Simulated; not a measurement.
Input and command of a plane-wave DFT calculation:

```yaml
crystal:
  lattice:
    - [4.22470335, 0.0, 0.0]
    - [0.0, 5.27822197, 0.0]
    - [0.0, 0.0, 4.4973683]
  atoms:
    - { symbol: Ni, position: [0.5, 0.74814595, 0.83104506], spin: 2.0 }
    - { symbol: Ni, position: [0.5, 0.25185405, 0.83104506], spin: 2.0 }
    - { symbol: Ni, position: [0.0, 0.75185405, 0.16895494], spin: 2.0 }
    - { symbol: Ni, position: [0.0, 0.24814595, 0.16895494], spin: 2.0 }
    - { symbol: Ni, position: [0.0, 0.5, 0.69570259], spin: 2.0 }
    - { symbol: Ni, position: [0.5, 0.0, 0.30429741], spin: 2.0 }
    - { symbol: Sn, position: [0.5, 0.5, 0.32969023] }
    - { symbol: Sn, position: [0.0, 0.0, 0.67030977] }
basis:
  ecutwfc: 420
kpoints:
  mp_grid: { grid: [4, 4, 4] }
hamiltonian:
  xc: pbe
scf:
  occupations: { method: gaussian, width: 0.1 }
output:
  forces: true
  stress: true
  eigenvalues: true
  populations: true
magnetization:
  spin_polarized: true
```

```bash
dft run input.yaml --threads 2 --pin off --max-ram 5120MiB --backend cpu --events-out ev --progress --plain --runs-dir out
```

Processor: Intel(R) Xeon(R) Processor @ 2.70GHz, 2 threads, on a host shared with other jobs.

Problem. Estimate time, memory and problem size.

Solution. About 37 s on 2 threads of Intel(R) Xeon(R) Processor @ 2.70GHz, on a shared host, peak memory 0.7 GiB. It solves 89 bands at 27 k points (the mesh reduced by the symmetry that the task leaves, which can be less than the crystal's) with about 1981 plane waves, in 16 SCF iterations.
